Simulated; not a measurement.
The system is CrBr2.

```
Br Cr
1.0
     3.74467   -1.83106    0.00000
     3.74467    1.83106    0.00000
    -0.72685    0.00000    6.46595
Br Cr
2 1
Direct
  0.35423 0.35423 0.76677
  0.64577 0.64577 0.23323
  0.00000 0.00000 0.00000
```

The cell is a database's computed one.

Base run:

```yaml
Program: an electronic-structure code
Functional: PBEsol
Potentials_or_basis: built-in PAW
Cutoff: "420 eV (not typed: the program's choice for these potentials)"
k_mesh: 8 × 8 × 4
Occupations: fermi-dirac, width 0.05 eV
Spin: collinear spin, ferromagnetic start
Starting_moments: "[0.0, 0.0, 3.0] μB"
Hubbard_terms: Cr d U = 2 eV
```

Its results: band gap on the k mesh 1.16 eV, indirect (least direct gap 1.38 eV); pressure -1.5 GPa; net moment 4.00 μB per cell; site moments Br -0.04; Cr +3.56 μB; largest force 0.225 eV/Å.

**Question.** The run is repeated on the same cell with these changes: hubbard terms from Cr d U = 2 eV to Cr d U = 4 eV. What comes out?

**Answer.** Band gap on the k mesh 1.68 eV, indirect (least direct gap 1.91 eV); pressure -0.6 GPa; net moment 4.00 μB per cell; site moments Br -0.06; Cr +3.60 μB; largest force 0.089 eV/Å.

Caveats: the magnetic or orbital state may not be the lowest; this functional lacks dispersion, which binds the layers, so the pressure and a relaxed spacing across them are unreliable; the PAW data sets come from PBE, with cores solved anew for the run's functional, which leaves a small shift of forces and pressure; the density of states is complete only up to the lowest level of the last band computed.

A k mesh can miss the band edges.

Time and hardware: of two timed runs behind this (inputs of 3 atoms), the shorter took 17 s of wall time and the longer 22 s, on 2 threads of Intel Xeon Platinum 8488C (Sapphire Rapids). Launch command: `dft run input.yaml --threads 2 --pin off --max-ram 5632MiB --backend cpu --events-out ev --progress --plain --runs-dir out`. The hosts were shared, so the times are rough. The program was a development build.
